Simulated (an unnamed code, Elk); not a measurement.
## TiPd: computed DOS

```xyz
2
Lattice="3.1758 0.0000 0.0000 0.0000 3.1758 0.0000 0.0000 0.0000 3.1758" Properties=species:S:1:pos:R:3 pbc="T T T"
Ti    1.5879    1.5879    1.5879
Pd    0.0000    0.0000    0.0000
```

The cell is the one relaxed in the Materials Project (mp-11546), not relaxed further here; entries there can be hypothetical.

Spin polarisation is left out, and whether a magnetic state lies lower isn't shown here.

The calculation used DFT, PBE, all-electron APW+lo, Dirac cores, scalar-relativistic bands (Elk 11.2.3 with local patches).

Numerical set-up: a Γ-centred 10×10×10 k mesh, Fermi–Dirac smearing of 0.0272 eV, R·Kmax = 8 on the mean sphere radius, lmax = 10, no spin polarisation; the unnamed code's LAPW agrees with Elk's plain run of this crystal in finding no gap (where the two part, Elk's levels and gaps are left out).

States per eV and cell, averaged over 0.4 eV, from -5.9 to 3.9 eV, with energies (bin centres) from the Fermi level; empty bins are left out. The partial columns, the largest 4 alone, are parts inside the muffin-tin spheres by angular momentum, or the part between the spheres (interstitial), summed over atoms of an element.

```csv
E (eV),total,Pd d,Ti d,interstitial,Pd p
-5.8,0.31,0.02,0.00,0.16,0.01
-5.4,0.61,0.15,0.02,0.26,0.02
-5.0,2.21,1.06,0.13,0.68,0.03
-4.7,3.84,2.29,0.25,0.95,0.04
-4.3,4.36,2.94,0.30,0.88,0.05
-3.9,4.78,3.49,0.35,0.77,0.05
-3.5,4.53,3.50,0.32,0.58,0.04
-3.1,4.23,3.25,0.24,0.55,0.06
-2.7,2.29,1.61,0.14,0.37,0.07
-2.3,1.27,0.68,0.12,0.29,0.07
-2.0,0.85,0.31,0.14,0.25,0.07
-1.6,0.77,0.15,0.21,0.26,0.08
-1.2,0.81,0.24,0.23,0.21,0.06
-0.8,1.25,0.44,0.40,0.25,0.06
-0.4,2.14,0.54,0.91,0.46,0.11
0.0,3.21,0.62,1.70,0.64,0.13
0.4,3.94,0.63,2.35,0.72,0.14
0.7,3.61,0.38,2.42,0.60,0.12
1.1,2.45,0.20,1.83,0.32,0.05
1.5,2.54,0.24,1.99,0.25,0.03
1.9,3.76,0.38,3.01,0.30,0.02
2.3,1.52,0.17,1.17,0.14,0.02
2.7,0.56,0.06,0.35,0.09,0.02
3.1,0.94,0.06,0.59,0.16,0.05
3.4,0.91,0.07,0.52,0.18,0.06
3.8,0.76,0.07,0.38,0.17,0.06
```

(1) Which of the resolved shells contributes most within 0.3 eV of the Fermi level?

(2) Where is the centre of the filled Pd d states between -15 eV and the top of the filled states?

Results:

(1) Ti d, with 55 % of all states there; Pd d follows with 18 %.

(2) -3.49 eV from the Fermi level.

Wall time with 2 atoms in the input: unnamed code, 29 s on one thread (processor not recorded). Time covers all that its run computed. Some hosts were shared, so the times are rough. The unnamed code was a development build.
